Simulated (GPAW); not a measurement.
Runs of GPAW 26.7.0 on AlP. The structure is cubic, space group F-43m (No. 216). Conventional cell: a = 5.451 Å, b = 5.451 Å, c = 5.451 Å, α = 90.00°, β = 90.00°, γ = 90.00°. P (site symmetry -43m) has 4 Al at 2.36 Å as nearest neighbours. Al (site symmetry -43m) has 4 P at 2.36 Å as nearest neighbours. 

| task | level | potentials or basis | k mesh | cutoff (eV) | maxiter | band path | band points | data set | other keys | mesh quality | gap on the mesh (eV) | V0 of scaled cells (Å³/atom) | B0 (GPa) |
| --- | --- | --- | --- | --- | --- | --- | --- | --- | --- | --- | --- | --- | --- |
| band structure | BEEF-vdW | GPAW PAW data sets (gpaw-data 1.2.1), pw | 8 × 8 × 8 | 600 | 150 | GXWKGLUWLK,UX | 100 | - | - | not flagged | 1.81 | - | - |
| single point | HF | GPAW PAW data sets (gpaw-data 1.2.1), pw | 4 × 4 × 4 | 450 | 60 | - | - | - | - | coarse | 7.92 | - | - |
| single point | PBE | GPAW PAW data sets (gpaw-data 1.2.1), pw | 4 × 4 × 4 | 600 | 80 | - | - | - | several, not listed | coarse | (b) | - | - |
| equation of state | PBEsol+D4 | PAW data sets generated in the run's folder for this functional, pw | 8 × 8 × 8 | 600 | 150 | - | - | - | - | not flagged | - | (a) | 90 |
| equation of state | PBE | JTH PAW 2.0, PBE, pw | 8 × 8 × 8 | 600 | 150 | - | - | Al jth, P jth | - | not flagged | - | 20.85 | 83 |

Alike in all rows: no spin polarisation; cell as given; smearing fermi-dirac 0.05 eV.

Problem. Fill in the values left out.

Solution. (a) 20.20; (b) 1.54.

Caveats: some runs use coarse meshes; the PAW data sets were made with another functional, which shifts forces and pressure a little (some runs); exact exchange converges slowly with the k mesh, and this mesh is small (some runs); the program truncates these outside data sets (some runs).

A k mesh can miss the band edges.

Wall-clock times with 2 atoms in the input: PBE single point, 3.6 s; BEEF-vdW band structure, 25 s; PBEsol+D4 equation of state, 48 s; PBE equation of state, 49 s; HF single point, 9 min. They ran on one thread of Intel Xeon Platinum 8488C (Sapphire Rapids). Each time covers all that its run computed. The hosts were shared with other jobs, which can slow a run.
